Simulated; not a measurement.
How settings move the G0W0 gap of MgBr₂ (P-3m1)

A 3-atom cell of MgBr₂ started from a crystallographic database, relaxed with r2SCAN+rVV10; one-shot G0W0 without spin-orbit coupling. Spin-unpolarised throughout; all numbers are computed.

```
Mg Br
1.0
     3.82723    0.00000    0.00000
    -1.91361    3.31448    0.00000
     0.00000    0.00000    6.27047
Mg Br
1 2
Direct
  0.00000 0.00000 0.00000
  0.33333 0.66667 0.23920
  0.66667 0.33333 0.76080
```

Gaps are read over the mesh points alone. G0W0 values are finite-basis, finite-mesh values.

| start | potentials | frequency model | mesh | empty bands | screening cutoff (eV) | Kohn-Sham gap (eV) | G0W0 gap (eV) | rough cost |
| --- | --- | --- | --- | --- | --- | --- | --- | --- |
| r2SCAN | PAW | contour deformation | 6×6×2 | 129 | 80 | 5.20 | 6.77 | 70 core-seconds |
| r2SCAN | PAW | contour deformation | 6×6×2 | 299 | 140 | 5.20 | 6.95 | 5 core-minutes |
| r2SCAN | PAW | contour deformation | 6×6×2 | 549 | 210 | 5.20 | 7.03 | 24 core-minutes |
| HSE06 | PAW | contour deformation | 6×6×2 | 299 | 140 | 5.59 | 7.12 | 10 core-minutes |
| LDA | PAW | contour deformation | 6×6×2 | 299 | 140 | 4.01 | 6.38 | 5 core-minutes |
| PBE | PAW | contour deformation | 6×6×2 | 299 | 140 | 4.36 | 6.56 | 5 core-minutes |
| r2SCAN | PAW | Godby-Needs pole | 6×6×2 | 299 | 140 | 5.20 | 6.91 | 8 core-minutes |
| r2SCAN | PAW | contour deformation | 6×6×4 | 129 | 80 | 5.20 | 6.76 | 4 core-minutes |
| r2SCAN | norm-conserving | contour deformation | 6×6×2 | 299 | 140 | 5.20 | 6.88 | 10 core-minutes |

Over the mesh points the r2SCAN gap of 5.20 eV becomes a quasiparticle gap of 7.03 eV (direct at Γ), a change of +1.83 eV. Renormalisation factors Z lie between 0.81 and 0.85.

Raising bands and cutoff together moves the gap by +0.18 eV (80 to 140 eV), then +0.08 eV (140 to 210 eV); the last step is still large, so the basis limit isn't reached. Starting from HSE06 (5.59 eV against r2SCAN's 5.20 eV) gives 7.12 eV, +0.17 eV from G0W0@r2SCAN at the same screening cutoff. Starting from LDA (4.01 eV against r2SCAN's 5.20 eV) gives 6.38 eV, -0.57 eV from G0W0@r2SCAN at the same screening cutoff. Starting from PBE (4.36 eV against r2SCAN's 5.20 eV) gives 6.56 eV, -0.39 eV from G0W0@r2SCAN at the same screening cutoff. The Godby-Needs plasmon pole differs from contour deformation by -0.04 eV. A 6×6×4 mesh in place of 6×6×2 changes the opening over r2SCAN by -0.01 eV (the gap on the mesh by -0.01 eV). Norm-conserving potentials (wave cutoff 1143 eV against 500 eV) shift the quasiparticle gap by -0.07 eV and the r2SCAN gap by 0.00 eV. r2SCAN runs take a wave cutoff of 500 eV.

Hardware used for the timed runs behind this: 2 threads of Arm Neoverse V1. The hosts were shared, and the program was a development build.
